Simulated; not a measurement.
The system is LaSe.

```xyz
2
Lattice="0.0000 3.0300 3.0300 3.0300 0.0000 3.0300 3.0300 3.0300 0.0000" Properties=species:S:1:pos:R:3 pbc="T T T"
La    0.0000    0.0000    0.0000
Se    3.0300    3.0300    3.0300
```

| Quantity | Value |
| --- | --- |
| Program | unnamed code |
| Task | relaxation of cell and atoms |
| Functional | PBEsol |
| Dispersion | D4 |
| Potentials or basis | built-in PAW |
| Cutoff | 420 eV (not typed: the program's choice for these potentials) |
| k mesh | 8 × 8 × 8 |
| Occupations | fermi-dirac, width 0.05 eV |
| Spin | no spin polarisation |

At the start: volume 27.82 Å³/atom.

Problem. How do energy, volume and symmetry change on relaxing?

Solution. It ends after 4 steps and the volume is 26.83 Å³/atom (-3.6 %); space group Fm-3m (No. 225, to 0.05 Å).

Step by step:
```csv
step,energy change (eV),largest force (eV/Å),volume (Å³)
1,0.0000,0.0000,55.64
2,-0.0173,0.0000,53.79
3,-0.0174,0.0000,53.66
4,-0.0173,0.0000,53.66
```

Final structure:
```xyz
2
Lattice="0.0000 2.9936 2.9936 2.9936 0.0000 2.9936 2.9936 2.9936 0.0000" Properties=species:S:1:pos:R:3 pbc="T T T"
La    0.0000    0.0000    0.0000
Se    2.9936    2.9936    2.9936
```

Caveat: the plane-wave basis is chosen anew once the cell has moved, so the energies of steps on either side of that aren't comparable; the PAW data sets come from PBE, with cores solved anew for the run's functional, which leaves a small shift of forces and pressure.

Run time: the PBEsol+D4 cell relaxation behind this (2 atoms in its input) took 4.2 s (wall time) on 2 threads of Arm Neoverse V2, with a peak memory of 0.35 GiB. Command: `dft run input.yaml --threads 2 --pin off --max-ram 5632MiB --backend cpu --events-out ev --progress --plain --runs-dir out`. The host was shared, so the time is rough. The program was a development build.
